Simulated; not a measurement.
Input and command of a calculation (plane waves; scalar-relativistic PAW potentials unless the input names others):

```yaml
crystal:
  lattice:
    - [0.0, 3.0527660117, 3.0527660117]
    - [3.0527660117, 0.0, 3.0527660117]
    - [3.0527660117, 3.0527660117, 0.0]
  atoms:
    - { symbol: "Y", position: [0.5, 0.5, 0.5] }
    - { symbol: Te, position: [0.0, 0.0, 0.0] }
basis:
  ecutwfc: 420
kpoints:
  mp_grid: { grid: [12, 12, 12] }
hamiltonian:
  xc: pbe
scf:
  occupations: { method: tetrahedron_uncorrected }
output:
  forces: true
  eigenvalues: true
  stress: true
```

```bash
dft run input.yaml --threads 1 --pin off --max-ram 2560MiB --backend cpu --events-out ev --progress --plain --runs-dir out
```

Abridged log:
```
Pseudopotentials: kind: paw
Pseudopotential: Y, paw, valence charge 11, recommended cutoff 420 eV (normal)
Pseudopotential: Te, paw, valence charge 16, recommended cutoff 420 eV (normal)
Functional definition: PBE
Crystal: 2 atoms, lattice volume = 56.900 Å³
Basis set: ecut = 420 eV, 1139 PW (Γ), exchange–correlation on 60×60×60 points (8 copies of the dense FFT grid, shifted against one another)
Bands: 18, of which v1, the nominal top of the filled ones, is band 14 counted from 1 (13 counted from 0)
Symmetry: 48 space group operations
Space group: Fm-3m (ITA 225), of the structure as read, at distance tolerance 3.8e-5 Å
k-points: 72 of 1728
Initial density: superposition of atomic densities (neutral atoms: chi_scale 0, normalization atom), corrected by the library's trained network
Initial wavefunctions: pseudopotential atomic-orbital guess
Functional: x = pbe(κ = 0.804, μ = 0.21951497), c = pbe(β = 0.06672455)
SCF iter   1: F=—  HF=-10831.220482 eV  |F-HF|=—  |Δ(HF+E_count)|=         —  Δρ=1.17e-3  dr2=1.11e-3  ethr=1.77e-3  ⟨swp⟩=6.1  Hψ=6884  notcnv=0
SCF iter   2: F=—  HF=-10831.219381 eV  |F-HF|=—  |Δ(HF+E_count)|=   1.10e-3  Δρ=7.81e-4  dr2=5.79e-4  ethr=4.10e-6  ⟨swp⟩=2.4  Hψ=3114  notcnv=0  defer=11
SCF iter   3: F=—  HF=-10831.219371 eV  |F-HF|=—  |Δ(HF+E_count)|=   1.05e-5  Δρ=3.27e-4  dr2=5.29e-5  ethr=2.14e-6  ⟨swp⟩=2.9  Hψ=2665  notcnv=0  defer=11
SCF iter   4: F=—  HF=-10831.219326 eV  |F-HF|=—  |Δ(HF+E_count)|=   4.45e-5  Δρ=1.77e-4  dr2=1.80e-5  ethr=1.96e-7  ⟨swp⟩=2.0  Hψ=2499  notcnv=0  defer=11
SCF iter   5: F=—  HF=-10831.219316 eV  |F-HF|=—  |Δ(HF+E_count)|=   9.87e-6  Δρ=4.63e-5  dr2=9.50e-7  ethr=6.67e-8  ⟨swp⟩=3.0  Hψ=2725  notcnv=0  defer=11
SCF iter   6: F=—  HF=-10831.219316 eV  |F-HF|=—  |Δ(HF+E_count)|=   4.76e-7  Δρ=1.96e-5  dr2=1.36e-7  ethr=3.52e-9  ⟨swp⟩=2.0  Hψ=2498  notcnv=0  defer=11
SCF iter   7: F=-10831.219316 eV  HF=-10831.219316 eV  |F-HF|=2.46e-8  |Δ(HF+E_count)|=   9.41e-8  Δρ=6.80e-6  dr2=1.51e-8  ethr=3.70e-10  ⟨swp⟩=4.2  Hψ=4181  notcnv=0
SCF 1 converged in 7 iterations: F = -10831.219316 eV  dr2 = 1.51e-8
SCF converged after 7 iterations
Free energy (F): -10831.219316 eV
Harris-Foulkes:  -10831.219316 eV  (|F-HF|=2.46e-8)
Internal energy: -10831.219283 eV  (E = F + TS)
E sigma→0 (E₀):  -10831.219316 eV
Entropy (-TS):   -0.000032 eV (-0.016 meV/atom)
Fermi energy:    12.323659 eV
--- Forces (eV/Å), atoms counted from 1 ---
  atom   1  Y      0.00000000     0.00000000     0.00000000
  atom   2  Te     0.00000000     0.00000000     0.00000000
--- Stress (GPa, compression-positive) ---
        2.161422       0.000000       0.000000
        0.000000       2.161422       0.000000
        0.000000       0.000000       2.161422
  P = ⅓ Tr σ = 2.1614 GPa (21.614 kbar)
```

Apart from outputs and empty bands, the input differs from a reference run on usual settings in scf.occupations.width: 0.1 → not typed; scf.occupations.method: "gaussian" → "tetrahedron_uncorrected". The reference, at the same geometry (not necessarily relaxed), gave pressure 2.03 GPa, largest force 0.000 eV/Å, no gap on the mesh. This run converged in 7 SCF iterations (reference: 7) with an energy at zero smearing 21.18 meV/atom above the reference's, pressure 2.16 GPa, largest force 0.000 eV/Å, no gap on the mesh.

Time: 3 s on 1 thread of Arm Neoverse V2 (shared host), peak memory 0.35 GiB.